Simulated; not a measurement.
# Ideal shear of a crystal plane in Nb₂O₅

These are results of an electronic-structure code, DFT r2SCAN, scalar-relativistic, plane waves, PAW, not measurements. Cutoff 500 eV, Γ-centred 6×6×2 k-points, Gaussian smearing of 0.05 eV. No spin polarisation. Energies are free energies at this smearing, counted from the undisturbed cell; pressure is positive in compression.

Zero of the scan (relaxed at this level; it needn't be the usual structure):

```
CELL_PARAMETERS angstrom
0.05359 0.00000 -3.98238
0.00000 3.82386 0.00000
12.89494 0.00000 0.01538
ATOMIC_POSITIONS crystal
Nb 0.06651 0.00000 0.78045
Nb 0.06651 0.50000 0.28045
Nb 0.93349 0.00000 0.07315
Nb 0.93349 0.50000 0.57315
O 0.51206 0.00000 0.77801
O 0.51206 0.50000 0.27801
O 0.48794 0.00000 0.07559
O 0.48794 0.50000 0.57559
O 0.00000 0.00000 0.92680
O 0.00000 0.50000 0.42680
O 0.99603 0.00000 0.61159
O 0.99603 0.50000 0.11159
O 0.00397 0.00000 0.24201
O 0.00397 0.50000 0.74201
```

The cut lies on the cell's a–b face, a (1 0 0) plane (indices in the standard cell, whose axes needn't be the Cartesian ones shown) of area 15.23 Å², between layers 1.89 Å apart. Vector c is tilted by f times 1·a + 0·b (length 3.983 Å) with the atoms' Cartesian places fixed: one unrelaxed fault a cell. The traction is dγ/du, the slope of γ against the slip u in Å.

```
     f  γ (mJ/m²) traction (GPa)
0.0000          0             0.0
0.1000        231            11.4
0.2000        937            24.6
0.3000       2149            34.2
0.4000       3407            25.8
0.5000       4058             5.4
0.6000       3758           -20.4
0.7000       2589           -35.0
0.8000       1229           -30.7
0.9000        291           -15.4
```

Problem. Read off the first barrier and the stress needed to climb it, and compare with Frenkel's sinusoid.

Solution. The traction changes sign between f = 0.500 and 0.600, so by linear interpolation the first maximum lies at f = 0.521, a slip of 2.08 Å, with γ ≈ 4080 mJ/m², which stands in for the unstable fault energy γ_us, and the steepest sampled slope before it is 34.2 GPa. A sinusoid γ = γ_us sin²(πu/λ) with its maximum there has λ = 4.15 Å and a largest slope πγ_us/λ = 30.9 GPa (1 mJ/m² per Å = 0.01 GPa).

Problem. Is there a metastable fault on this line?

Solution. Apart from points where γ returns to about zero, no local minimum shows among the samples, so at this sampling the line offers no fault for a dislocation to split on; a fault can still lie off the line.

The cut is rigid; relaxing the faces lowers these energies and usually the stresses.

Cost: 10 runs of about 5.6 core-minutes in all, on Intel Xeon 6975P-C (Granite Rapids) (shared hosts).